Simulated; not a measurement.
# CoCl2 (database structure): how the settings move a single-point run, part 2 of 2

Question: which choices in the input matter for CoCl2 (database structure)?

Reference level DFT PBE, plane waves, PAW, scalar-relativistic, no spin polarisation.

### 5 Changing settings: starting moments, spin_polarized true

The COD entry's cell or inner coordinates are ideal or old and differ from later refinements, so a difference from it is no clean test against experiment.

input.yaml

```yaml
crystal:
  lattice:
    - [1.796852, 3.112234, 0.0]
    - [-1.796852, 3.112234, 0.0]
    - [-1.796852, 1.037408, 5.891483]
  atoms:
    - { symbol: Co, position: [0.0, 0.0, 0.0], spin: 2.0 }
    - { symbol: Cl, position: [0.25, 0.5, 0.75], spin: -0.5 }
    - { symbol: Cl, position: [0.75, 0.5, 0.25], spin: 4.0 }
  symmetry: { tolerance: 0.0003 }
kpoints:
  mp_grid: { grid: [6, 6, 6], shift: [0, 0, 0] }
magnetization:
  spin_polarized: true
scf:
  occupations: { method: fermi_dirac }
hamiltonian:
  pseudopotentials: { kind: paw }
  xc: pbe
basis:
  ecutwfc: 420
output:
  forces: true
  stress: true
  eigenvalues: true
  write_density: true
  write_potential: true
  elf: true
  volumetric_format: npy
```

Launch:

```bash
$ dft run input.yaml --threads 1 --pin off --max-ram 2560MiB --backend cpu --events-out ev --progress --plain --runs-dir out
```

Standard output:

```text
Warning: crystal.lattice misses the space group found at crystal.symmetry.tolerance 3.0e-4 in a digit that the deck types, which is why this is a warning: making the lattice exact moves one of its numbers by a whole unit of that number's last typed decimal, or more. The operation that it misses by the most changes a squared length by the fraction 2.93e-6. The run uses the lattice that is a stretch of the typed one, with no rotation, onto the one that keeps every operation to a double's rounding (on a very oblique basis the stretch itself rounds by more); the deck's lattice vector that moved farthest moved by 2.99e-6 Å. To run the lattice as typed, set crystal.symmetry.tolerance under 2.92e-6, the least fraction by which an operation that the lattice misses changes a squared length (the same key also sets how far an atom may lie from its image, so lowering it can lose operations that the atoms keep only within it), or set crystal.symmetry.detect: false (a key that needs symmetry detection or time reversal refuses this as the deck is read). crystal.lattice made exact, in Å and degrees: [[1.7968505688411227, 3.112236478841739, 8.804341560894242e-7], [-1.7968505688411227, 3.112236478841739, 8.804341561522393e-7], [-1.7968505688411227, 1.0374104929465826, 5.8914832934787595]]. Pasted over the deck's crystal.lattice, beside positions in fractional coordinates, it runs the same cell (given as lengths and angles, that cell in the form's own orientation, a rigid turn of the misfit's size from the one run here, for which a checkpoint.post_process_only pass over this run's state can be refused: where this run relaxes nothing, give such a pass this deck's own crystal.lattice, as typed; behind a relaxation, as crystal.lattice, the state's own cell, identity.cell in its checkpoint.json), and a matrix so pasted ends this notice, except on a very skew basis of the lattice, where the rounding of the pasted numbers themselves can read as a misfit: the cell is then moved again, and that move is told again. The lattice as run is in this notice's lattice.as_run_ang field (Run.prep()["deck_notices"] in Python, the deck_notice line of an events file, deck_notices of dft run --dry-run=json, or deck_notices in record.json in the deck's checkpoint.write directory).
Warning: where an SCF of this run starts from atoms to list the orders of its open shells, Cl (site 2, from 0) starts with 1.00 μB on its 3p shell, in the place of the 4.00 μB that the deck gives it: its open shells can hold no more by Hund's first rule. To start from spheres of the given moment, type scf.initial_density.shell_occupations: []
Warning: RAYON_NUM_THREADS=1 ignored (pool sized by the plan → 1); use --threads N
Engine: dft, x86_64-unknown-linux-gnu
Pseudopotentials: kind: paw
Pseudopotential: Co, paw, valence charge 17, recommended cutoff 420 eV (normal), Co.paw
Pseudopotential: Cl, paw, valence charge 7, recommended cutoff 420 eV (normal), Cl.paw
Functional definition: PBE
  parameter kappa = 0.804
  parameter beta = 0.06672455060314922
  exchange = pbe_x(kappa = kappa, mu = beta*pi^2/3)
  correlation = pbe_c(beta = beta)
Crystal: 3 atoms, lattice volume = 65.893 Å³
Basis set: ecut = 420 eV, 1273 PW (Γ), exchange–correlation on 50×50×90 points (8 copies of the dense FFT grid, shifted against one another)
Bands: 23, of which v1, the nominal top of the filled ones, is band 16 counted from 1 (15 counted from 0)
Symmetry: 6 space group operations
Space group: R3m (ITA 160), of the structure as read, at distance tolerance 1.2e-3 Å
Magnetic group: BNS 160.65 (UNI 1295), of the structure as read, at distance tolerance 1.2e-3 Å
k-points: 32 of 216 (time reversal used)
Non-local potential: Co, projectors of the file, l = 0: 3, l = 1: 2, l = 2: 3, l = 3: 1
Non-local potential: Cl, projectors of the file, l = 0: 2, l = 1: 2, l = 2: 2
PAW form: soft (Blöchl's): semilocal exchange-correlation on the pseudo side does not see the compensation charge
PAW one-centre angular grid: Co, 590 points (default); XC on 64 Gauss nodes
PAW one-centre angular grid: Cl, 110 points (default); XC on 64 Gauss nodes
Initial density: superposition of atomic densities (chi_scale 0.1, normalization cell, long waves kept (reshape's long-wave potential 0.28 eV rms))
Starting moments: Σ|m| = 6.5 μB on 3 of 3 sites
Initial wavefunctions: pseudopotential atomic-orbital guess
Functional: x = pbe(κ = 0.804, μ = 0.2195149727645171), c = pbe(β = 0.06672455060314922)
SCF iter   1: F=—  HF=-7288.004005 eV  |F-HF|=—  |Δ(HF+E_count)|=         —  Δρ=1.68e-1 (↑7.56e-2 ↓1.68e-1)  dr2=3.92e1  dr2_m=1.74e0  M=1.143 μB ∫|m|=1.178 μB  β_m=0.30  ethr=3.10e-3  ⟨swp⟩=6.0  Hψ=6693  notcnv=0
Mixer restart at iter 1: flushing history
preconditioner: auto → Kerker (q_TF=auto, 2.406 Å⁻¹)  [metal: Δε(μ)=0.017 eV  Ē_g=11.111 eV  σ=0.100 eV  W_gap=0.04  n_scr=16 (ndim 8)  ℏωp=21.9 eV  f_vac=0.050  D(μ)=3.53/eV (n_scr^D=28)]
spin=Collinear: Kerker preconditioning applied to the charge; magnetization (m = ρ↑ − ρ↓) channel mixes plain (no charge-response kernel on spin).
SCF iter   2: F=—  HF=-7287.380884 eV  |F-HF|=—  |Δ(HF+E_count)|=   6.23e-1  Δρ=4.14e-2 (↑4.14e-2 ↓3.39e-2)  dr2=6.56e0  dr2_m=3.09e-1  M=2.231 μB ∫|m|=2.236 μB  β_m=0.33  ethr=3.10e-3  ⟨swp⟩=3.4  Hψ=3879  notcnv=0  defer=92
SCF iter   3: F=—  HF=-7286.705490 eV  |F-HF|=—  |Δ(HF+E_count)|=   6.75e-1  Δρ=3.59e-2 (↑3.32e-2 ↓3.59e-2)  dr2=2.33e0  dr2_m=5.39e-1  M=2.665 μB ∫|m|=2.673 μB  β_m=0.67  ethr=3.10e-3  ⟨swp⟩=3.0  Hψ=2505  notcnv=0  defer=98
SCF iter   4: F=—  HF=-7286.537634 eV  |F-HF|=—  |Δ(HF+E_count)|=   1.68e-1  Δρ=4.57e-2 (↑1.70e-2 ↓4.57e-2)  dr2=1.59e0  dr2_m=1.39e-1  M=3.000 μB ∫|m|=3.032 μB  β_m=0.71  ethr=3.10e-3  ⟨swp⟩=3.0  Hψ=2889  notcnv=0  defer=103
SCF iter   5: F=—  HF=-7286.597632 eV  |F-HF|=—  |Δ(HF+E_count)|=   6.00e-2  Δρ=2.18e-2 (↑9.03e-3 ↓2.18e-2)  dr2=1.47e-1  dr2_m=1.34e-1  M=2.999 μB ∫|m|=3.023 μB  β_m=0.74  ethr=3.10e-3  ⟨swp⟩=2.4  Hψ=2631  notcnv=0  defer=100
SCF iter   6: F=—  HF=-7286.686029 eV  |F-HF|=—  |Δ(HF+E_count)|=         —  Δρ=1.61e-2 (↑7.49e-3 ↓1.61e-2)  dr2=4.16e-2  dr2_m=5.35e-2  M=3.000 μB ∫|m|=3.026 μB  β_m=1.00  ethr=4.76e-4  ⟨swp⟩=2.4  Hψ=3395  notcnv=0  defer=102
Mixer restart at iter 6: flushing history
SCF iter   7: F=—  HF=-7286.651700 eV  |F-HF|=—  |Δ(HF+E_count)|=   3.43e-2  Δρ=3.46e-3 (↑9.36e-4 ↓3.46e-3)  dr2=9.51e-3  dr2_m=1.42e-3  M=2.999 μB ∫|m|=3.028 μB  β_m=0.74  ethr=1.61e-4  ⟨swp⟩=2.5  Hψ=2798  notcnv=0  defer=102
SCF iter   8: F=—  HF=-7286.655044 eV  |F-HF|=—  |Δ(HF+E_count)|=   3.34e-3  Δρ=2.43e-3 (↑5.79e-4 ↓2.43e-3)  dr2=5.35e-3  dr2_m=7.49e-4  M=2.999 μB ∫|m|=3.028 μB  β_m=0.62  ethr=3.07e-5  ⟨swp⟩=1.0  Hψ=1640  notcnv=0  defer=102
SCF iter   9: F=—  HF=-7286.657496 eV  |F-HF|=—  |Δ(HF+E_count)|=   2.45e-3  Δρ=1.47e-3 (↑4.86e-4 ↓1.47e-3)  dr2=1.48e-3  dr2_m=2.43e-4  M=3.000 μB ∫|m|=3.029 μB  β_m=0.93  ethr=1.73e-5  ⟨swp⟩=2.7  Hψ=2352  notcnv=0  defer=103
SCF iter  10: F=—  HF=-7286.658718 eV  |F-HF|=—  |Δ(HF+E_count)|=   1.22e-3  Δρ=1.04e-3 (↑8.47e-4 ↓1.04e-3)  dr2=9.82e-4  dr2_m=9.83e-5  M=3.000 μB ∫|m|=3.029 μB  β_m=0.94  ethr=4.78e-6  ⟨swp⟩=2.0  Hψ=2592  notcnv=0  defer=103
SCF iter  11: F=—  HF=-7286.658878 eV  |F-HF|=—  |Δ(HF+E_count)|=   1.60e-4  Δρ=2.90e-4 (↑2.36e-4 ↓2.90e-4)  dr2=1.26e-4  dr2_m=6.36e-6  M=3.000 μB ∫|m|=3.029 μB  β_m=0.91  ethr=3.17e-6  ⟨swp⟩=2.0  Hψ=2686  notcnv=0  defer=103
SCF iter  12: F=—  HF=-7286.658873 eV  |F-HF|=—  |Δ(HF+E_count)|=   5.07e-6  Δρ=1.38e-4 (↑2.14e-5 ↓1.38e-4)  dr2=6.20e-6  dr2_m=2.79e-6  M=3.000 μB ∫|m|=3.029 μB  β_m=0.95  ethr=4.08e-7  ⟨swp⟩=2.0  Hψ=2538  notcnv=0  defer=103
SCF iter  13: F=—  HF=-7286.658868 eV  |F-HF|=—  |Δ(HF+E_count)|=   4.63e-6  Δρ=2.67e-5 (↑9.83e-6 ↓2.67e-5)  dr2=4.65e-7  dr2_m=8.05e-8  M=3.000 μB ∫|m|=3.029 μB  β_m=0.98  ethr=2.00e-8  ⟨swp⟩=2.0  Hψ=2495  notcnv=0  defer=103
SCF iter  14: F=—  HF=-7286.658869 eV  |F-HF|=—  |Δ(HF+E_count)|=   3.85e-7  Δρ=5.51e-6 (↑2.72e-6 ↓5.51e-6)  dr2=4.07e-8  dr2_m=2.80e-9  M=3.000 μB ∫|m|=3.029 μB  β_m=0.99  ethr=1.50e-9  ⟨swp⟩=2.2  Hψ=2273  notcnv=0  defer=103
SCF iter  15: F=-7286.658869 eV  HF=-7286.658869 eV  |F-HF|=3.88e-9  |Δ(HF+E_count)|=   3.73e-8  Δρ=1.14e-6 (↑1.03e-6 ↓1.14e-6)  dr2=4.44e-9  dr2_m=2.65e-11  M=3.000 μB ∫|m|=3.029 μB  ethr=1.31e-10  ⟨swp⟩=11.3  Hψ=10418  notcnv=0
SCF 1 converged in 15 iterations: F = -7286.658869 eV  dr2 = 4.44e-9
SCF converged after 15 iterations
Magnetization: 2.9996 μB (16.9998 up, 14.0002 down)
Absolute magnetization: 3.0292 μB (∫|ρ↑−ρ↓|, with the PAW one-centre terms)
Spin contamination: 0.0058 ħ² per cell (⟨S²⟩ above its minimum at these occupations)
Per-site moments (μB) at R_I (Å): [(2.554828565366174, 1.0495871164289936), (0.17084194068988934, 1.0495871164289936), (0.17084133479259145, 1.0495871164289936)]
Free energy (F): -7286.658869 eV
Harris-Foulkes:  -7286.658869 eV  (|F-HF|=3.88e-9)
Internal energy: -7286.608381 eV  (E = F + TS)
E sigma→0 (E₀):  -7286.633625 eV
Entropy (-TS):   -0.050487 eV (-16.829 meV/atom)
Fermi energy:    4.873043 eV
--- Per-component energies (eV) ---
  E_band       = -501.212788
  E_kinetic    = 760.221659
  E_local      = -5284.919110  (includes V_loc(G=0)·N_el)
  E_nonlocal   = 522.795598
  E_hartree    = 2214.333725
  E_xc         = -366.939124
  E_vxc        = -440.699377  (∫ρ·V_xc dr)
  E_paw        = -2837.646910  (= ΣΔE_a)
  E_vpaw       = -487.280792  (= ΣTr[D̂ρ^β])
  E_aug_tail   = 0.000264  (compensation charges beyond the density's cutoff)
  E_ewald      = -2294.454482
  E_smearing   = -0.050487  (= −TS)
  E_closure    = 0.000000  (closes the sum)
  Σ components = -7286.658869   (vs F -7286.658869, Δ=0.00e0)
--- Forces (eV/Å), atoms counted from 1 ---
  atom   1  Co     0.00000000    -0.00000000     0.00000209
  atom   2  Cl    -0.00000000    -0.00000033     1.15547936
  atom   3  Cl     0.00000000     0.00000033    -1.15547495
  max |Σ_I F_I| component: 6.49e-6 eV/Å
--- Stress (GPa, compression-positive) ---
       -4.297421      -0.000000       0.000000
       -0.000000      -4.297421       0.000000
        0.000000       0.000000      -5.851271
  P = ⅓ Tr σ = -4.8154 GPa (-48.154 kbar)
--- Band table (eV; the first three rows and the last of 64) ---
  k-point 0 ↑: bands = ["-91.8337", "-55.5239", "-54.8935", "-54.8935", "-10.6486", "-9.9037", "-0.5274", "0.7778", "0.7778", "1.9741", "2.6480", "2.6480", "3.0508", "3.0508", "3.0754", "4.0727", "4.0727", "8.1482", "10.4431", "13.5441", "13.5441", "15.3924", "15.7344"]
  k-point 1 ↑: bands = ["-91.8337", "-55.5239", "-54.8935", "-54.8935", "-10.6122", "-9.9513", "-0.3920", "0.7844", "0.7844", "1.9627", "2.6475", "2.6475", "2.8212", "3.0186", "3.0186", "4.0984", "4.0984", "8.4302", "10.4751", "13.6149", "13.6149", "15.1958", "15.4239"]
  k-point 2 ↑: bands = ["-91.8338", "-55.5239", "-54.8935", "-54.8935", "-10.5179", "-10.0676", "-0.0570", "0.7978", "0.7978", "1.8965", "2.3266", "2.6466", "2.6466", "2.9579", "2.9579", "4.1459", "4.1459", "9.0182", "10.5140", "13.7744", "13.7744", "14.7534", "14.9152"]
  k-point 31 ↓: bands = ["-88.7831", "-52.2663", "-52.0472", "-52.0471", "-9.5574", "-9.5574", "0.4305", "0.7376", "0.9846", "1.4197", "2.0864", "2.1560", "4.5891", "4.6359", "5.0620", "6.0641", "6.1363", "10.4849", "12.0913", "12.7479", "14.2935", "14.6431", "15.0799"]
```

Wall time 19 s (1 thread of Intel Xeon Platinum 8259CL at 2.50GHz (Skylake/Cascade Lake), shared host); peak memory 0.46 GiB.

Changing the spin polarisation moves the energy by -315.0 meV/atom, and the pressure goes from -9.5 to -4.8 GPa, the absolute moment goes from 0.00 to 3.03 μB and the largest force goes from 1.73 to 1.16 eV/Å. The runs ended in different states; this one is the lower.

### 6 Changing settings: xc rpbe

input.yaml

```yaml
crystal:
  lattice:
    - [1.796852, 3.112234, 0.0]
    - [-1.796852, 3.112234, 0.0]
    - [-1.796852, 1.037408, 5.891483]
  atoms:
    - { symbol: Co, position: [0.0, 0.0, 0.0] }
    - { symbol: Cl, position: [0.25, 0.5, 0.75] }
    - { symbol: Cl, position: [0.75, 0.5, 0.25] }
  symmetry: { tolerance: 0.0003 }
kpoints:
  mp_grid: { grid: [6, 6, 6], shift: [0, 0, 0] }
magnetization:
  spin_polarized: false
scf:
  occupations: { method: fermi_dirac }
hamiltonian:
  pseudopotentials: { kind: paw }
  xc: rpbe
basis:
  ecutwfc: 420
output:
  forces: true
  stress: true
  eigenvalues: true
```

Launch:

```bash
$ dft run input.yaml --threads 1 --pin off --max-ram 2560MiB --backend cpu --events-out ev --progress --plain --runs-dir out
```

Standard output, shortened:

```text
Warning: crystal.lattice misses the space group found at crystal.symmetry.tolerance 3.0e-4 in a digit that the deck types, which is why this is a warning: making the lattice exact moves one of its numbers by a whole unit of that number's last typed decimal, or more. The operation that it [...]
Warning: RAYON_NUM_THREADS=1 ignored (pool sized by the plan → 1); use --threads N
[...]
Pseudopotentials: kind: paw
Pseudopotential: Co, paw, valence charge 17, recommended cutoff 420 eV (normal), Co.paw
Pseudopotential: Cl, paw, valence charge 7, recommended cutoff 420 eV (normal), Cl.paw
Functional definition: RPBE
[...]
Crystal: 3 atoms, lattice volume = 65.893 Å³
Basis set: ecut = 420 eV, 1273 PW (Γ), exchange–correlation on 50×50×90 points (8 copies of the dense FFT grid, shifted against one another)
Bands: 20, of which v1, the nominal top of the filled ones, is band 16 counted from 1 (15 counted from 0)
Symmetry: 12 space group operations
Space group: R-3m (ITA 166), of the structure as read, at distance tolerance 1.2e-3 Å
k-points: 32 of 216
[...]
SCF iter   1: F=—  HF=-7298.159266 eV  |F-HF|=—  |Δ(HF+E_count)|=         —  Δρ=4.14e-3  dr2=8.54e-3  ethr=1.77e-3  ⟨swp⟩=6.5  Hψ=3100  notcnv=0
[...]
SCF iter  10: F=-7298.159197 eV  HF=-7298.159197 eV  |F-HF|=7.10e-10  |Δ(HF+E_count)|=   9.10e-9  Δρ=1.90e-6  dr2=1.96e-9  ethr=3.23e-10  ⟨swp⟩=4.0  Hψ=2121  notcnv=0
[...]
SCF converged after 10 iterations
Free energy (F): -7298.159197 eV
[...]
E sigma→0 (E₀):  -7298.057231 eV
Entropy (-TS):   -0.203932 eV (-67.977 meV/atom)
Fermi energy:    5.341194 eV
[...]
--- Forces (eV/Å), atoms counted from 1 ---
  atom   1  Co    -0.00000000    -0.00000000     0.00000000
  atom   2  Cl    -0.00000000    -0.00000045     1.60420854
  atom   3  Cl     0.00000000     0.00000045    -1.60420854
[...]
--- Stress (GPa, compression-positive) ---
       -6.340273       0.000000       0.000000
        0.000000      -6.340273       0.000000
        0.000000       0.000000      -7.944791
  P = ⅓ Tr σ = -6.8751 GPa (-68.751 kbar)
--- Band table (eV; the first three rows and the last of 32) ---
  k-point 0: bands = ["-89.3353", "-52.6172", "-52.5609", "-52.5609", "-10.6522", "-9.9503", "-0.2015", "1.8784", "1.8784", "3.0249", "3.0249", "3.0519", "4.4208", "4.4208", "4.5545", "5.5245", "5.5245", "8.7117", "10.9013", "13.9814"]
[...]
```

It took 3.1 s on 1 thread of Intel Xeon Platinum 8259CL at 2.50GHz (Skylake/Cascade Lake), shared host; peak memory 0.41 GiB.

After a change of functional the difference of the totals has no physical meaning; the pressure goes from -9.5 to -6.9 GPa and the largest force goes from 1.73 to 1.60 eV/Å. At this fixed cell a higher pressure means that this functional prefers a larger volume than the reference.

### 7 All runs together

What follows sums up all 2 parts.

| run | ending | energy change | pressure (GPa) | gap (eV) | abs. moment (μB) | force (eV/Å) | cycles | time |
| --- | --- | --- | --- | --- | --- | --- | --- | --- |
| reference | converged | 0 | -9.5 | 0.00 | 0.00 | 1.73 | 8 | 3 s |
| 1: n_extra_bands 32 | converged | 0.0 meV/atom | -9.5 | 0.00 | 0.00 | 1.73 | 8 | 5 s |
| 2: mp_grid.grid [3, 3, 3] | converged | +8.8 meV/atom | -9.2 | 0.00 | 0.00 | 1.77 | 8 | 1.3 s |
| 3: starting moments, spin_polarized true | converged | -315.0 meV/atom | -4.8 | - | 3.03 | 1.16 | 15 | 19 s |
| 4: xc rpbe | converged | not comparable | -6.9 | 0.00 | 0.00 | 1.60 | 10 | 3.1 s |

Times don't compare one to one where runs were asked for different outputs or read a saved state (see the inputs); cycles may leave out searches for a lower state.

Residual by cycle in the longest SCF loop of each run; runs are numbered as in the table. The quantity is the density residual dr2, in eV.

| cycle | reference | run 1 | run 2 | run 3 | run 4 |
| --- | --- | --- | --- | --- | --- |
| 1 | 2.0e-4 | 2.9e-4 | 0.00556 | 39.2 | 0.00854 |
| 2 | 6.6e-5 | 2.9e-4 | 0.00189 | 6.56 | 0.00684 |
| 4 | 2.2e-5 | 2.6e-5 | 5.2e-4 | 1.59 | 1.5e-4 |
| 5 | 1.0e-5 | 1.1e-5 | 5.0e-5 | 0.147 | 3.4e-5 |
| 6 | 4.1e-6 | 4.1e-6 | 7.4e-6 | 0.0416 | 8.5e-6 |
| 7 | 1.5e-7 | 2.2e-7 | 1.6e-6 | 0.00951 | 2.6e-6 |
| 9 | - | - | - | 0.00148 | 1.1e-7 |
| 10 | - | - | - | 9.8e-4 | 2.0e-9 |
| 11 | - | - | - | 1.3e-4 | - |
| 12 | - | - | - | 6.2e-6 | - |
| 14 | - | - | - | 4.1e-8 | - |
| 15 | - | - | - | 4.4e-9 | - |

What this shows: Of the converged runs whose energies compare with the reference's, «starting moments, spin_polarized true» moves the energy most (-315.0 meV/atom) and «n_extra_bands 32» least (0.0 meV/atom).

Caveats on the reference run: it has no spin polarisation, so a magnetic state may lie lower; its mesh is coarse for a cell with so small a gap or none; the cell is far from equilibrium (-9 GPa, forces up to 1.7 eV/Å), so its values aren't those of the relaxed material.
